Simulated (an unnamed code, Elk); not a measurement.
**Band table of PbSe**

```yaml
crystal:
  lattice:
    - [0.00000, 3.06215, 3.06215]
    - [3.06215, 0.00000, 3.06215]
    - [3.06215, 3.06215, 0.00000]
  atoms:
    - { symbol: Pb, position: [0.00000, 0.00000, 0.00000] }
    - { symbol: Se, position: [0.50000, 0.50000, 0.50000] }
```

Atoms are numbered in the order listed.

The cell is COD entry 9008695, as deposited and not checked against the literature; nothing was relaxed.

Spin–orbit coupling is left out, though it moves levels of the heavy atoms by tenths of an eV or more.

Computed with DFT, PBE, all-electron APW+lo, Dirac cores, scalar-relativistic bands (Elk 11.2.3 with local patches).

Sampling and basis: a Γ-centred 8×8×8 k mesh, Fermi–Dirac smearing of 0.0136 eV, R·Kmax = 8 on the mean sphere radius, lmax = 10, no spin polarisation; the unnamed code's LAPW agrees with Elk's plain run of this crystal within 0.15 eV in the gap (where the two part, Elk's levels and gaps are left out).

Path points, in fractions of the reciprocal vectors: Γ (0.000, 0.000, 0.000), X (0.500, 0.000, 0.500), U (0.625, 0.250, 0.625), K (0.375, 0.375, 0.750), L (0.500, 0.500, 0.500), W (0.500, 0.250, 0.750). Levels in eV from the valence-band top; bands 6 to 25, counted from the lowest band of the run. The gap is 0.29 eV, direct at L (0.5, 0.5, 0.5) (so small a gap may close at points that the mesh and path miss).

```
# k(1/Å) point b6 b7 b8 b9 b10 b11 b12 b13 b14 b15 b16 b17 b18 b19 b20 b21 b22 b23 b24 b25
0.000 Γ -16.79 -16.79 -16.79 -16.79 -16.79 -13.59 -6.31 -1.88 -1.88 -1.88 4.71 4.71 4.71 6.53 6.53 6.53 8.27 8.38 9.02 9.02
0.049 - -16.79 -16.79 -16.79 -16.79 -16.79 -13.58 -6.33 -1.89 -1.89 -1.84 4.58 4.70 4.70 6.47 6.57 6.57 8.35 8.44 9.02 9.12
0.098 - -16.79 -16.79 -16.79 -16.79 -16.79 -13.57 -6.39 -1.91 -1.91 -1.74 4.24 4.67 4.67 6.31 6.70 6.70 8.54 8.56 9.04 9.45
0.147 - -16.79 -16.79 -16.79 -16.79 -16.78 -13.54 -6.48 -1.95 -1.95 -1.57 3.78 4.63 4.63 6.11 6.89 6.89 8.63 8.85 9.08 9.98
0.195 - -16.79 -16.79 -16.79 -16.79 -16.78 -13.50 -6.59 -2.01 -2.01 -1.37 3.28 4.59 4.59 5.88 7.15 7.15 8.70 9.12 9.21 10.64
0.244 - -16.79 -16.79 -16.78 -16.78 -16.78 -13.44 -6.72 -2.08 -2.08 -1.15 2.78 4.57 4.57 5.65 7.45 7.45 8.79 9.19 9.60 11.37
0.293 - -16.80 -16.79 -16.78 -16.78 -16.78 -13.38 -6.86 -2.16 -2.16 -0.95 2.34 4.56 4.56 5.43 7.79 7.79 8.88 9.26 10.02 12.15
0.342 - -16.81 -16.79 -16.78 -16.78 -16.78 -13.31 -6.99 -2.25 -2.25 -0.84 2.02 4.57 4.57 5.21 8.16 8.16 8.99 9.35 10.47 12.95
0.391 - -16.81 -16.80 -16.78 -16.78 -16.78 -13.22 -7.11 -2.35 -2.35 -0.87 1.89 4.60 4.60 5.01 8.56 8.56 9.12 9.45 10.94 13.75
0.440 - -16.82 -16.80 -16.78 -16.77 -16.77 -13.13 -7.23 -2.45 -2.45 -1.09 1.98 4.65 4.65 4.82 8.98 8.98 9.27 9.57 11.44 14.50
0.489 - -16.83 -16.80 -16.78 -16.77 -16.77 -13.03 -7.33 -2.55 -2.55 -1.43 2.23 4.64 4.72 4.72 9.42 9.42 9.43 9.69 11.96 15.07
0.537 - -16.84 -16.80 -16.78 -16.77 -16.77 -12.93 -7.41 -2.65 -2.65 -1.84 2.59 4.48 4.80 4.80 9.61 9.84 9.88 9.88 12.50 15.15
0.586 - -16.85 -16.80 -16.77 -16.76 -16.76 -12.82 -7.48 -2.75 -2.75 -2.29 3.01 4.33 4.90 4.90 9.82 9.99 10.35 10.35 13.06 14.87
0.635 - -16.86 -16.80 -16.77 -16.76 -16.76 -12.71 -7.53 -2.84 -2.84 -2.73 3.46 4.20 5.00 5.00 10.05 10.15 10.83 10.83 13.64 14.48
0.684 - -16.87 -16.80 -16.77 -16.76 -16.76 -12.60 -7.55 -3.16 -2.93 -2.93 3.92 4.09 5.11 5.11 10.30 10.33 11.30 11.30 14.08 14.24
0.733 - -16.88 -16.80 -16.77 -16.76 -16.76 -12.50 -7.56 -3.57 -3.00 -3.00 3.98 4.38 5.22 5.22 10.51 10.57 11.74 11.74 13.71 14.82
0.782 - -16.89 -16.80 -16.77 -16.75 -16.75 -12.40 -7.54 -3.95 -3.07 -3.07 3.90 4.81 5.32 5.32 10.69 10.86 12.14 12.14 13.37 14.69
0.831 - -16.90 -16.81 -16.77 -16.75 -16.75 -12.32 -7.51 -4.29 -3.13 -3.13 3.83 5.21 5.42 5.42 10.88 11.15 12.44 12.44 13.10 14.49
0.879 - -16.91 -16.81 -16.77 -16.75 -16.75 -12.25 -7.47 -4.57 -3.17 -3.17 3.77 5.50 5.50 5.55 11.05 11.40 12.61 12.61 12.94 14.19
0.928 - -16.91 -16.81 -16.77 -16.75 -16.75 -12.20 -7.43 -4.79 -3.20 -3.20 3.74 5.56 5.56 5.82 11.20 11.57 12.69 12.69 12.94 13.95
0.977 - -16.91 -16.81 -16.77 -16.74 -16.74 -12.17 -7.39 -4.93 -3.22 -3.22 3.71 5.60 5.60 5.99 11.30 11.64 12.71 12.71 13.09 13.79
1.026 X -16.91 -16.81 -16.77 -16.74 -16.74 -12.16 -7.38 -4.98 -3.23 -3.23 3.70 5.61 5.61 6.05 11.34 11.65 12.71 12.71 13.19 13.73
1.071 - -16.91 -16.81 -16.77 -16.74 -16.74 -12.16 -7.40 -4.97 -3.22 -3.21 3.72 5.58 5.59 6.04 11.39 11.70 12.55 12.57 13.35 13.88
1.117 - -16.91 -16.81 -16.77 -16.75 -16.75 -12.15 -7.44 -4.95 -3.20 -3.17 3.76 5.47 5.51 6.00 11.52 11.84 12.26 12.27 13.61 14.20
1.162 - -16.91 -16.81 -16.77 -16.75 -16.75 -12.15 -7.51 -4.92 -3.16 -3.09 3.81 5.31 5.42 5.95 11.72 11.92 11.95 12.06 13.87 13.95
1.207 - -16.91 -16.80 -16.77 -16.75 -16.75 -12.15 -7.60 -4.87 -3.10 -2.99 3.86 5.10 5.33 5.88 11.56 11.63 11.98 12.35 13.66 14.11
1.253 - -16.90 -16.80 -16.77 -16.75 -16.75 -12.15 -7.71 -4.81 -3.03 -2.86 3.86 4.85 5.31 5.79 11.21 11.31 12.30 12.67 13.36 14.32
1.298 - -16.89 -16.80 -16.78 -16.75 -16.75 -12.15 -7.82 -4.74 -2.94 -2.72 3.77 4.58 5.38 5.68 10.87 10.99 12.65 12.98 13.10 14.51
1.343 - -16.89 -16.80 -16.78 -16.76 -16.75 -12.16 -7.93 -4.66 -2.84 -2.56 3.61 4.30 5.57 5.57 10.54 10.67 12.73 13.02 13.39 14.67
1.389 U -16.88 -16.79 -16.78 -16.76 -16.75 -12.17 -8.04 -4.57 -2.72 -2.39 3.39 4.01 5.44 5.84 10.22 10.36 12.43 13.40 13.71 14.81
1.437 - -16.88 -16.79 -16.78 -16.76 -16.75 -12.17 -8.07 -4.53 -2.83 -2.19 3.22 3.99 5.39 5.98 9.84 10.55 12.36 13.30 14.01 14.81
1.485 - -16.88 -16.79 -16.78 -16.76 -16.75 -12.18 -8.10 -4.46 -3.03 -1.87 2.91 4.07 5.31 6.20 9.42 10.80 12.31 13.09 14.38 14.77
1.534 - -16.87 -16.79 -16.78 -16.76 -16.75 -12.18 -8.12 -4.37 -3.23 -1.55 2.55 4.19 5.21 6.47 9.00 11.06 12.29 12.88 14.59 14.79
1.582 - -16.87 -16.79 -16.78 -16.77 -16.75 -12.18 -8.14 -4.26 -3.44 -1.24 2.21 4.32 5.09 6.78 8.60 11.31 12.27 12.71 14.48 15.03
1.630 - -16.87 -16.79 -16.78 -16.77 -16.75 -12.19 -8.16 -4.14 -3.63 -0.98 1.93 4.46 4.96 7.11 8.20 11.56 12.19 12.61 14.34 15.20
1.679 - -16.87 -16.79 -16.78 -16.77 -16.75 -12.19 -8.17 -4.00 -3.79 -0.83 1.76 4.58 4.85 7.46 7.82 11.79 12.02 12.60 14.25 15.28
1.727 - -16.87 -16.79 -16.78 -16.77 -16.75 -12.19 -8.17 -4.00 -3.79 -0.83 1.76 4.58 4.85 7.46 7.82 11.79 12.02 12.60 14.25 15.28
1.775 - -16.87 -16.79 -16.78 -16.77 -16.75 -12.19 -8.16 -4.14 -3.63 -0.98 1.93 4.46 4.96 7.11 8.20 11.56 12.19 12.61 14.34 15.20
1.824 - -16.87 -16.79 -16.78 -16.77 -16.75 -12.18 -8.14 -4.26 -3.44 -1.24 2.21 4.32 5.09 6.78 8.60 11.31 12.27 12.71 14.48 15.03
1.872 - -16.87 -16.79 -16.78 -16.76 -16.75 -12.18 -8.12 -4.37 -3.23 -1.55 2.55 4.19 5.21 6.47 9.00 11.06 12.29 12.88 14.59 14.79
1.920 - -16.88 -16.79 -16.78 -16.76 -16.75 -12.18 -8.10 -4.46 -3.03 -1.87 2.91 4.07 5.31 6.20 9.42 10.80 12.31 13.09 14.38 14.77
1.969 - -16.88 -16.79 -16.78 -16.76 -16.75 -12.17 -8.07 -4.53 -2.83 -2.19 3.22 3.99 5.39 5.98 9.84 10.55 12.36 13.30 14.01 14.81
2.017 K -16.88 -16.79 -16.78 -16.76 -16.75 -12.17 -8.04 -4.57 -2.72 -2.39 3.39 4.01 5.44 5.84 10.22 10.36 12.43 13.40 13.71 14.81
2.066 - -16.87 -16.79 -16.78 -16.76 -16.75 -12.19 -8.14 -4.46 -2.59 -2.20 3.12 3.70 5.30 6.21 9.88 10.02 12.11 13.82 13.95 14.95
2.116 - -16.86 -16.79 -16.78 -16.76 -16.75 -12.21 -8.23 -4.33 -2.44 -1.99 2.83 3.39 5.15 6.65 9.56 9.68 11.81 14.02 14.24 15.10
2.165 - -16.86 -16.79 -16.78 -16.77 -16.76 -12.26 -8.29 -4.19 -2.28 -1.77 2.53 3.10 5.00 7.13 9.26 9.36 11.51 13.86 14.65 15.25
2.215 - -16.85 -16.79 -16.78 -16.77 -16.76 -12.31 -8.32 -4.05 -2.12 -1.54 2.24 2.83 4.86 7.66 8.97 9.04 11.23 13.51 15.04 15.41
2.264 - -16.84 -16.80 -16.77 -16.77 -16.76 -12.37 -8.33 -3.89 -1.95 -1.31 1.95 2.59 4.72 8.22 8.70 8.73 10.97 13.04 15.43 15.58
2.314 - -16.83 -16.80 -16.78 -16.77 -16.76 -12.45 -8.31 -3.73 -1.80 -1.07 1.69 2.39 4.60 8.43 8.45 8.81 10.72 12.51 15.73 15.80
2.363 - -16.83 -16.80 -16.78 -16.77 -16.77 -12.54 -8.25 -3.57 -1.65 -0.84 1.45 2.22 4.48 8.15 8.21 9.39 10.52 11.96 15.73 16.17
2.413 - -16.82 -16.80 -16.78 -16.77 -16.77 -12.64 -8.18 -3.40 -1.53 -0.63 1.26 2.11 4.38 7.88 7.99 9.84 10.46 11.42 15.30 16.16
2.462 - -16.81 -16.80 -16.78 -16.77 -16.77 -12.74 -8.07 -3.22 -1.44 -0.47 1.14 2.07 4.30 7.63 7.79 9.85 10.71 11.06 14.65 15.49
2.512 - -16.81 -16.80 -16.78 -16.77 -16.77 -12.84 -7.94 -3.06 -1.39 -0.40 1.14 2.09 4.24 7.39 7.60 9.65 10.35 11.52 13.97 14.82
2.561 - -16.81 -16.80 -16.79 -16.77 -16.77 -12.94 -7.80 -2.89 -1.38 -0.43 1.26 2.17 4.21 7.18 7.43 9.38 9.96 12.05 13.29 14.15
2.610 - -16.80 -16.80 -16.79 -16.78 -16.77 -13.04 -7.64 -2.73 -1.39 -0.55 1.49 2.32 4.19 6.98 7.27 9.03 9.68 12.40 12.63 13.49
2.660 - -16.80 -16.80 -16.79 -16.78 -16.77 -13.14 -7.47 -2.58 -1.44 -0.71 1.78 2.53 4.20 6.81 7.13 8.65 9.48 12.00 12.36 12.84
2.709 - -16.80 -16.79 -16.79 -16.78 -16.77 -13.23 -7.29 -2.44 -1.50 -0.89 2.13 2.78 4.23 6.66 7.00 8.26 9.32 11.39 11.99 12.22
2.759 - -16.79 -16.79 -16.79 -16.78 -16.78 -13.31 -7.11 -2.31 -1.57 -1.07 2.50 3.06 4.29 6.54 6.89 7.91 9.19 10.82 11.47 11.63
2.808 - -16.79 -16.79 -16.79 -16.79 -16.78 -13.38 -6.94 -2.20 -1.64 -1.25 2.88 3.36 4.36 6.45 6.79 7.59 9.08 10.27 10.91 11.06
2.858 - -16.79 -16.79 -16.79 -16.79 -16.78 -13.44 -6.77 -2.10 -1.70 -1.42 3.28 3.67 4.44 6.40 6.71 7.30 8.98 9.77 10.36 10.53
2.907 - -16.79 -16.79 -16.79 -16.79 -16.78 -13.49 -6.62 -2.02 -1.76 -1.57 3.68 3.98 4.53 6.38 6.64 7.06 8.88 9.31 9.85 10.05
2.957 - -16.79 -16.79 -16.79 -16.79 -16.78 -13.54 -6.49 -1.96 -1.81 -1.70 4.05 4.26 4.60 6.40 6.59 6.85 8.76 8.90 9.44 9.64
3.006 - -16.79 -16.79 -16.79 -16.79 -16.79 -13.57 -6.39 -1.91 -1.85 -1.80 4.38 4.50 4.66 6.45 6.56 6.69 8.58 8.61 9.17 9.31
3.056 - -16.79 -16.79 -16.79 -16.79 -16.79 -13.58 -6.33 -1.89 -1.87 -1.86 4.62 4.66 4.70 6.50 6.53 6.57 8.35 8.45 9.05 9.09
3.105 Γ -16.79 -16.79 -16.79 -16.79 -16.79 -13.59 -6.31 -1.88 -1.88 -1.88 4.71 4.71 4.71 6.53 6.53 6.53 8.27 8.38 9.02 9.02
3.152 - -16.79 -16.79 -16.79 -16.79 -16.79 -13.58 -6.33 -1.88 -1.88 -1.86 4.65 4.68 4.68 6.51 6.54 6.54 8.34 8.44 9.06 9.06
3.199 - -16.79 -16.79 -16.79 -16.79 -16.79 -13.57 -6.38 -1.87 -1.87 -1.82 4.46 4.57 4.57 6.48 6.60 6.60 8.54 8.63 9.20 9.20
3.245 - -16.79 -16.79 -16.79 -16.79 -16.79 -13.54 -6.47 -1.86 -1.86 -1.76 4.20 4.41 4.41 6.43 6.67 6.67 8.80 8.95 9.42 9.42
3.292 - -16.79 -16.79 -16.79 -16.78 -16.78 -13.50 -6.59 -1.85 -1.85 -1.68 3.89 4.20 4.20 6.39 6.78 6.78 9.10 9.38 9.71 9.71
3.339 - -16.79 -16.79 -16.79 -16.78 -16.78 -13.46 -6.74 -1.83 -1.83 -1.58 3.57 3.98 3.98 6.35 6.91 6.91 9.45 9.87 10.05 10.05
3.386 - -16.79 -16.79 -16.79 -16.78 -16.78 -13.40 -6.90 -1.81 -1.81 -1.47 3.24 3.74 3.74 6.34 7.06 7.06 9.83 10.41 10.43 10.43
3.432 - -16.79 -16.79 -16.79 -16.78 -16.78 -13.34 -7.08 -1.79 -1.79 -1.35 2.92 3.50 3.50 6.36 7.23 7.23 10.24 10.85 10.85 10.98
3.479 - -16.80 -16.80 -16.79 -16.78 -16.78 -13.27 -7.27 -1.76 -1.76 -1.23 2.61 3.26 3.26 6.41 7.42 7.42 10.66 11.30 11.30 11.56
3.526 - -16.80 -16.80 -16.79 -16.77 -16.77 -13.19 -7.47 -1.73 -1.73 -1.11 2.31 3.03 3.03 6.50 7.64 7.64 11.08 11.76 11.76 12.15
3.573 - -16.80 -16.80 -16.79 -16.77 -16.77 -13.10 -7.67 -1.70 -1.70 -0.99 2.02 2.80 2.80 6.62 7.87 7.87 11.47 12.25 12.25 12.72
3.620 - -16.80 -16.80 -16.79 -16.77 -16.77 -13.02 -7.86 -1.67 -1.67 -0.87 1.75 2.60 2.60 6.78 8.13 8.13 11.77 12.73 12.73 13.25
3.666 - -16.80 -16.80 -16.79 -16.77 -16.77 -12.93 -8.05 -1.63 -1.63 -0.75 1.50 2.40 2.40 6.97 8.41 8.41 11.92 13.19 13.19 13.75
3.713 - -16.80 -16.80 -16.79 -16.76 -16.76 -12.84 -8.22 -1.60 -1.60 -0.63 1.27 2.23 2.23 7.20 8.70 8.70 11.86 13.51 13.51 14.25
3.760 - -16.81 -16.81 -16.79 -16.76 -16.76 -12.76 -8.38 -1.56 -1.56 -0.52 1.05 2.07 2.07 7.45 9.01 9.01 11.63 13.45 13.45 14.80
3.807 - -16.81 -16.81 -16.79 -16.76 -16.76 -12.68 -8.52 -1.53 -1.53 -0.40 0.85 1.94 1.94 7.72 9.33 9.33 11.32 13.09 13.09 15.22
3.853 - -16.81 -16.81 -16.79 -16.76 -16.76 -12.61 -8.64 -1.51 -1.51 -0.28 0.66 1.84 1.84 7.99 9.65 9.65 10.97 12.68 12.68 15.70
3.900 - -16.81 -16.81 -16.79 -16.76 -16.76 -12.57 -8.73 -1.49 -1.49 -0.17 0.50 1.76 1.76 8.26 9.96 9.96 10.64 12.30 12.30 16.17
3.947 - -16.81 -16.81 -16.79 -16.76 -16.76 -12.53 -8.78 -1.47 -1.47 -0.06 0.36 1.72 1.72 8.48 10.21 10.21 10.38 12.00 12.00 16.55
3.994 L -16.81 -16.81 -16.79 -16.76 -16.76 -12.52 -8.80 -1.47 -1.47 0.00 0.29 1.70 1.70 8.56 10.28 10.31 10.31 11.88 11.88 16.70
4.042 - -16.81 -16.81 -16.79 -16.76 -16.76 -12.52 -8.79 -1.55 -1.49 -0.08 0.36 1.73 1.81 8.53 10.18 10.32 10.33 11.93 12.00 16.62
4.090 - -16.81 -16.81 -16.79 -16.76 -16.76 -12.51 -8.77 -1.74 -1.55 -0.27 0.53 1.82 2.08 8.42 9.91 10.35 10.39 12.06 12.30 16.41
4.139 - -16.82 -16.81 -16.78 -16.76 -16.76 -12.49 -8.74 -2.00 -1.67 -0.48 0.74 1.97 2.44 8.28 9.58 10.41 10.47 12.27 12.67 16.15
4.187 - -16.82 -16.81 -16.78 -16.76 -16.76 -12.46 -8.70 -2.29 -1.87 -0.64 0.93 2.21 2.83 8.11 9.24 10.50 10.57 12.55 13.05 15.87
4.235 - -16.83 -16.80 -16.78 -16.76 -16.76 -12.43 -8.64 -2.58 -2.12 -0.74 1.09 2.51 3.22 7.95 8.90 10.61 10.68 12.87 13.39 15.60
4.284 - -16.83 -16.80 -16.78 -16.77 -16.76 -12.39 -8.58 -2.86 -2.41 -0.79 1.22 2.86 3.60 7.81 8.59 10.75 10.81 13.23 13.63 15.34
4.332 - -16.84 -16.80 -16.78 -16.77 -16.75 -12.35 -8.51 -3.12 -2.72 -0.82 1.34 3.24 3.95 7.69 8.31 10.91 10.96 13.60 13.69 15.10
4.380 - -16.85 -16.80 -16.78 -16.77 -16.75 -12.31 -8.43 -3.36 -3.02 -0.83 1.45 3.61 4.25 7.62 8.06 11.09 11.14 13.56 13.97 14.91
4.429 - -16.85 -16.79 -16.78 -16.77 -16.75 -12.27 -8.35 -3.58 -3.30 -0.83 1.55 3.97 4.49 7.58 7.86 11.30 11.36 13.30 14.29 14.80
4.477 - -16.86 -16.79 -16.78 -16.77 -16.75 -12.23 -8.26 -3.77 -3.56 -0.82 1.64 4.29 4.67 7.58 7.73 11.54 11.60 12.99 14.36 14.95
4.526 - -16.87 -16.79 -16.78 -16.78 -16.75 -12.20 -8.19 -3.93 -3.78 -0.81 1.72 4.55 4.80 7.62 7.66 11.79 11.88 12.67 14.27 15.28
4.574 - -16.87 -16.79 -16.78 -16.78 -16.75 -12.17 -8.12 -4.06 -3.97 -0.81 1.79 4.74 4.88 7.65 7.66 12.05 12.18 12.40 14.16 14.94
4.622 - -16.88 -16.79 -16.78 -16.78 -16.75 -12.14 -8.06 -4.15 -4.11 -0.80 1.84 4.87 4.93 7.68 7.71 12.08 12.41 12.47 14.08 14.50
4.671 - -16.88 -16.79 -16.78 -16.78 -16.75 -12.13 -8.03 -4.20 -4.19 -0.80 1.88 4.93 4.95 7.73 7.74 11.93 12.64 12.69 14.02 14.15
4.719 W -16.88 -16.79 -16.78 -16.78 -16.75 -12.13 -8.01 -4.22 -4.22 -0.80 1.89 4.96 4.96 7.75 7.75 11.87 12.76 12.77 13.99 13.99
4.766 - -16.88 -16.79 -16.78 -16.77 -16.75 -12.13 -8.00 -4.34 -4.10 -0.88 1.99 4.80 5.11 7.38 8.14 11.86 12.76 12.80 13.86 14.14
4.812 - -16.88 -16.79 -16.78 -16.77 -16.75 -12.13 -7.97 -4.45 -3.98 -1.11 2.27 4.64 5.26 7.05 8.56 11.82 12.75 12.88 13.75 14.31
4.859 - -16.89 -16.79 -16.78 -16.76 -16.75 -12.13 -7.92 -4.56 -3.85 -1.41 2.66 4.49 5.40 6.74 9.00 11.77 12.75 13.00 13.65 14.48
4.906 - -16.89 -16.79 -16.78 -16.76 -16.75 -12.14 -7.85 -4.65 -3.73 -1.75 3.11 4.34 5.54 6.48 9.46 11.71 12.74 13.15 13.57 14.49
4.952 - -16.90 -16.80 -16.78 -16.76 -16.75 -12.14 -7.77 -4.73 -3.61 -2.08 3.58 4.19 5.66 6.24 9.94 11.65 12.74 13.32 13.50 13.92
4.999 - -16.90 -16.80 -16.77 -16.75 -16.74 -12.14 -7.69 -4.81 -3.51 -2.39 4.06 4.07 5.77 6.05 10.43 11.60 12.73 13.25 13.45 13.61
5.045 - -16.91 -16.80 -16.77 -16.75 -16.74 -12.15 -7.60 -4.87 -3.41 -2.67 3.94 4.53 5.87 5.89 10.94 11.55 12.72 12.75 13.42 13.78
5.092 - -16.91 -16.81 -16.77 -16.75 -16.74 -12.15 -7.51 -4.91 -3.34 -2.90 3.84 4.95 5.77 5.95 11.45 11.50 12.28 12.72 13.39 14.00
5.139 - -16.91 -16.81 -16.77 -16.75 -16.74 -12.15 -7.44 -4.95 -3.28 -3.08 3.77 5.30 5.68 6.00 11.45 11.92 11.96 12.71 13.36 14.22
5.185 - -16.91 -16.81 -16.77 -16.74 -16.74 -12.16 -7.40 -4.97 -3.24 -3.19 3.72 5.53 5.63 6.04 11.38 11.71 12.43 12.71 13.30 13.90
5.232 X -16.91 -16.81 -16.77 -16.74 -16.74 -12.16 -7.38 -4.98 -3.23 -3.23 3.70 5.61 5.61 6.05 11.34 11.65 12.71 12.71 13.19 13.73
```

Wall times with 2 atoms in the input: unnamed code, 51 s on one thread (processor not recorded). Some hosts were shared with other jobs. The unnamed code was a development build.
